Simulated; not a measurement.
**SnO: the effect of functional**

The system is SnO.

```
Sn O
1.0
     3.78810    0.00000    0.00000
     0.00000    3.78810    0.00000
     0.00000    0.00000    4.85411
Sn O
2 2
Cartesian
  1.8940 0.0000 3.7116
  0.0000 1.8940 1.1425
  0.0000 0.0000 0.0000
  1.8940 1.8940 0.0000
```

The cell is a database's computed one.

The cell isn't the ideal one: volume scaled by 0.98.

Alike in all runs:

```yaml
Program: an electronic-structure code
Task: single point
Potentials_or_basis: all-electron LAPW, scalar-relativistic
Cutoff: 323 eV (chosen from the basis error)
Basis_error_allowed: 0.002 eV/atom
k_mesh: 7 × 7 × 6
Occupations: fermi-dirac, width 0.05 eV
Spin: no spin polarisation
```

Task: One run gave: gap on the mesh 0.28 eV; pressure 1.4 GPa; largest force 0.36 eV/Å. Which functional did it use?
A. LDA
B. PBEsol
C. r2SCAN

Result: B.

| functional | gap on the mesh (eV) | pressure (GPa) | largest force (eV/Å) |
| --- | --- | --- | --- |
| LDA | 0.39 | -1.4 | 0.04 |
| PBEsol | 0.28 | 1.4 | 0.36 |
| r2SCAN | 0.41 | 1.6 | 0.16 |

Caveats: spin-orbit coupling is left out, which moves the levels of the heavy elements; an odd mesh through Γ misses points on the zone boundary, where band edges often lie.

Wall time of the runs with 4 atoms in the input: LDA single point, 17 s; PBEsol single point, 18 s; r2SCAN single point, 21 s. They ran on 2 threads of Arm Neoverse V2. The times give a sense of scale, and aren't a controlled comparison. The hosts were shared, so the times are rough. The program was a development build.
